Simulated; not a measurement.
A relaxation computed with an electronic-structure code, from input to last step.

```yaml
crystal:
  lattice:
    - [5.8129367118, -1.8551665411, 0.0]
    - [5.8129367118, 1.8551665411, 0.0]
    - [-0.8037508972, 0.0, 4.8052545811]
  atoms:
    - { symbol: Co, position: [0.0, 0.0, 0.0] }
    - { symbol: Co, position: [0.0, 0.0, 0.5] }
    - { symbol: Co, position: [0.80444698, 0.80444698, 0.67455549] }
    - { symbol: Co, position: [0.19555301, 0.19555301, 0.32544451] }
    - { symbol: Ge, position: [0.8163345, 0.8163345, 0.18169507] }
    - { symbol: Ge, position: [0.18366549, 0.18366549, 0.81830493] }
    - { symbol: Ge, position: [0.56983744, 0.56983744, 0.28241055] }
    - { symbol: Ge, position: [0.43016256, 0.43016256, 0.71758945] }
basis:
  ecutwfc: 420
kpoints:
  mp_grid: { grid: [6, 6, 4] }
hamiltonian:
  xc: pbe
scf:
  occupations: { method: gaussian, width: 0.1 }
  lower_state_search: "off"
output:
  forces: true
  stress: true
  eigenvalues: true
relax:
  adjacent_minimum: "off"
  f_tol: 0.04
  max_steps: 70
  cell: { stress_tol: 0.4 }
```

```bash
dft run input.yaml --threads 4 --pin off --max-ram 10240MiB --backend cpu --events-out ev --progress --plain --runs-dir out
```

The calculation used an electronic-structure code, DFT PBE, scalar-relativistic, plane waves, PAW.

Of 4 frames 4 are shown, positions in Å and forces in eV/Å; the SCF threshold varies from step to step. Steps run on the plane waves of an earlier cell, with a Pulay correction in the pressure. The basis is chosen afresh for the last frame, the zero of the energies, and at times for earlier ones too; energy and pressure step there, also at an unchanged geometry. Spin polarisation was left out; whether the Co atoms would carry moments isn't shown by this run.

```xyz
8
Lattice="5.8129 -1.8552 0.0000 5.8129 1.8552 0.0000 -0.8038 0.0000 4.8053" Properties=species:S:1:pos:R:3:forces:R:3 pbc="T T T" step=1 free_energy_over_end_meV_per_atom=8.22 pressure_GPa=6.01
Co    0.0000    0.0000    0.0000    0.0000    0.0000    0.0000
Co   -0.4019    0.0000    2.4026    0.0000    0.0000    0.0000
Co    8.8102    0.0000    3.2414   -0.2216    0.0000   -0.0207
Co    2.0119    0.0000    1.5638    0.2216    0.0000    0.0207
Ge    9.3446    0.0000    0.8731    0.0464    0.0000   -0.0421
Ge    1.4776    0.0000    3.9322   -0.0464    0.0000    0.0421
Ge    6.3979    0.0000    1.3571    0.0259    0.0000   -0.0298
Ge    4.4243    0.0000    3.4482   -0.0259    0.0000    0.0298
8
Lattice="5.8663 -1.8677 0.0065 5.8663 1.8677 0.0065 -0.8057 0.0000 4.8377" Properties=species:S:1:pos:R:3:forces:R:3 pbc="T T T" step=2 free_energy_over_end_meV_per_atom=1.19 pressure_GPa=1.94
Co    0.0000    0.0000    0.0000    0.0000    0.0000    0.0000
Co   -0.4029    0.0000    2.4189    0.0000    0.0000    0.0000
Co    8.8951    0.0000    3.2782   -0.1016    0.0000   -0.0197
Co    2.0317    0.0000    1.5726    0.1016    0.0000    0.0197
Ge    9.4391    0.0000    0.8951   -0.0055    0.0000   -0.0353
Ge    1.4877    0.0000    3.9556    0.0055    0.0000    0.0353
Ge    6.4595    0.0000    1.3714    0.0187    0.0000   -0.0214
Ge    4.4674    0.0000    3.4793   -0.0187    0.0000    0.0214
8
Lattice="5.8809 -1.8765 0.0031 5.8809 1.8765 0.0031 -0.8106 0.0000 4.8523" Properties=species:S:1:pos:R:3:forces:R:3 pbc="T T T" step=3 free_energy_over_end_meV_per_atom=0.27 pressure_GPa=0.13
Co    0.0000    0.0000    0.0000    0.0000    0.0000    0.0000
Co   -0.4053    0.0000    2.4262    0.0000    0.0000    0.0000
Co    8.9113    0.0000    3.2812   -0.0261    0.0000   -0.0063
Co    2.0399    0.0000    1.5773    0.0261    0.0000    0.0063
Ge    9.4618    0.0000    0.8905    0.0060    0.0000   -0.0121
Ge    1.4895    0.0000    3.9680   -0.0060    0.0000    0.0121
Ge    6.4775    0.0000    1.3707   -0.0019    0.0000    0.0010
Ge    4.4737    0.0000    3.4878    0.0019    0.0000   -0.0010
8
Lattice="5.8809 -1.8765 0.0031 5.8809 1.8765 0.0031 -0.8106 0.0000 4.8523" Properties=species:S:1:pos:R:3:forces:R:3 pbc="T T T" step=4 free_energy_over_end_meV_per_atom=0.00 pressure_GPa=0.16
Co    0.0000    0.0000    0.0000    0.0000    0.0000    0.0000
Co   -0.4053    0.0000    2.4262    0.0000    0.0000    0.0000
Co    8.9113    0.0000    3.2812   -0.0261    0.0000   -0.0064
Co    2.0399    0.0000    1.5773    0.0261    0.0000    0.0064
Ge    9.4618    0.0000    0.8905    0.0061    0.0000   -0.0120
Ge    1.4895    0.0000    3.9680   -0.0061    0.0000    0.0120
Ge    6.4775    0.0000    1.3707   -0.0019    0.0000    0.0010
Ge    4.4737    0.0000    3.4878    0.0019    0.0000   -0.0010
```

The run took 27 s on 4 threads of Arm Neoverse V1 (shared host), peak memory 0.72 GiB.

The k mesh is coarse.